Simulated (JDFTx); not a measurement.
TiH2 under changes of volume

One of the cells (7.251 Å³/atom); the others are scaled copies at fixed shape and fractional positions:

```
CELL_PARAMETERS angstrom
-1.59650 1.59650 2.13350
1.59650 -1.59650 2.13350
1.59650 1.59650 -2.13350
ATOMIC_POSITIONS crystal
Ti 0.00000 0.00000 0.00000
H 0.25000 0.75000 0.50000
H 0.75000 0.25000 0.50000
```

| Property | Result |
| --- | --- |
| Program | JDFTx 1.7.0 (patched build) |
| Functional | PBE |
| Potentials or basis | PseudoDojo-SR-PBE-0.5-standard |
| Cutoff | 1143 eV |
| Density cutoff | 4572 eV |
| k mesh | 12 × 12 × 12 |
| Occupations | fermi-dirac, width 0.05 eV |
| Spin | no spin polarisation |

```tsv
volume (Å³/atom)	energy over the lowest point (meV/atom)	pressure (GPa)
6.815	9.31	8.5
6.961	3.27	5.0
7.106	?	?
7.251	0.00	-1.1
7.396	2.22	-3.7
7.541	6.69	-6.1
7.686	13.20	-8.2
```

Q: What does the run at 7.106 Å³/atom give?

A: Energy over the lowest point 0.26 meV/atom; pressure 1.8 GPa.

Worked out: A Birch-Murnaghan fit of order 3 (a polynomial in V^(-2/3)) to the other rows has its minimum at 7.19 Å³/atom with B0 = V·E''(V) = 141 GPa and B' = 3.7 at fixed shape and positions, which overstates the stiffness. It gives 0.27 meV/atom at 7.106 Å³/atom, against the run's 0.26, and -dE/dV = 1.8 GPa, against 1.8.

Energies are extrapolated to zero smearing.

Cost: 7 timed runs behind this (PBE equation of state; inputs of 3 atoms) took 1.8 to 1.9 min of wall time each (median 1.9 min), on one thread of Arm Neoverse V2. Launch command: `jdftx -c 1 -i TiH2.in -o TiH2.out`. The hosts were shared with other jobs.
